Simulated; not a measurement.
# BePd: response to biaxial strain in the a-b plane

The task here is to estimate one member of a computed series from the others.

Method: DFT PBEsol, scalar-relativistic, plane waves, PAW.

2 further runs of the same task are left out: 2 set aside as unsound or not needed.

### The starting structure

It takes space group Pm-3m (No. 221, cubic). Conventional cell: a = 2.798 Å, b = 2.798 Å, c = 2.798 Å, α = 90.00°, β = 90.00°, γ = 90.00°. Be (site symmetry m-3m) has 8 Pd at 2.42 Å in its first shell of neighbours. Pd (site symmetry m-3m) is surrounded by 8 Be at 2.42 Å.

As a file:

```cif
data_structure
_symmetry_space_group_name_H-M 'P 1'
_symmetry_Int_Tables_number 1
_cell_length_a 2.7976
_cell_length_b 2.7976
_cell_length_c 2.7976
_cell_angle_alpha 90.000
_cell_angle_beta 90.000
_cell_angle_gamma 90.000
_cell_volume 21.90
loop_
_atom_site_label
_atom_site_type_symbol
_atom_site_fract_x
_atom_site_fract_y
_atom_site_fract_z
_atom_site_occupancy
Be1 Be 0.00000 0.00000 0.00000 1
Pd1 Pd 0.50000 0.50000 0.50000 1
```

It is the result of an earlier relaxation at this level (volume 10.95 Å³/atom; gap on the mesh: none (metal)).

The unstrained cell was computed beforehand with the same settings: E(σ→0) = -6998.2460 eV for 2 atoms, gap none (metal).

Set-up of the first run:

The input, input.yaml:

```yaml
crystal:
  lattice:
    - [2.7696627429, 0.0, 0.0]
    - [0.0, 2.7696627429, 0.0]
    - [0.0, 0.0, 2.8144249691]
  atoms:
    - { symbol: Be, position: [0.0, 0.0, 0.0] }
    - { symbol: Pd, position: [0.5, 0.5, 0.5] }
basis:
  ecutwfc: 420
kpoints:
  mp_grid: { grid: [18, 18, 18] }
hamiltonian:
  xc: pbesol
scf:
  occupations: { method: gaussian, width: 0.1 }
output:
  forces: true
  stress: true
  eigenvalues: true
relax:
  adjacent_minimum: "off"
  f_tol: 0.008
  max_steps: 40
  cell: { stress_tol: 0.015, fix: [a, b, gamma] }
```

The run is started by

```sh
dft run input.yaml --threads 1 --pin off --max-ram 2560MiB --backend cpu --events-out ev --progress --plain --runs-dir out
```

Among the steps run: The cell strained by -1.0 %; At +1.0 %; The cell strained by -2.0 %; At +2.0 %; At -3.0 %; At +3.0 %.

One of the session's tables, all rows but one given; the rest of the session is left out.

Lengths are those of the vectors of the cell that was run; stresses in GPa:

```
strain (%)  ΔE (meV/atom)  a (Å)  b (Å)  c (Å)
      -3.0            6.3  2.714  2.714  2.931
      -2.0            0.8  2.742  2.742  2.893
      -1.0           -0.7  2.770  2.770  2.858
      +0.0            0.0  2.798  2.798  2.798
      +1.0              ?      ?      ?      ?
      +2.0            5.3  2.854  2.854  2.742
      +3.0           13.9  2.882  2.882  2.724
```

**Question.** Estimate the row for strain (%) = +1.0.

Worked estimate for «ΔE (meV/atom)». A straight line through the neighbours (0.0, 0.0) and (2.0, 5.3) gives 0.0 + (5.3 − 0.0) × (1.0 − 0.0) / (2.0 − 0.0) = 2.6; a parabola fitted to 4 rows on both sides gives 1.3.

**Answer.** ΔE (meV/atom): 0.8; a (Å): 2.826; b (Å): 2.826; c (Å): 2.761. In «ΔE (meV/atom)» the line misses by +1.8 and the parabola by +0.5.

ΔE is over the unstrained cell. Stress in GPa, positive in compression, on the Cartesian axes of the input. 

Wall-clock times with 2 atoms in the input: PBEsol single point, 4 s; PBEsol cell relaxation (7 runs), 10 to 58 s each. They ran on one thread of Arm Neoverse V1. The times give a sense of scale, and aren't a controlled comparison. The hosts were shared with other jobs. The program was a development build.
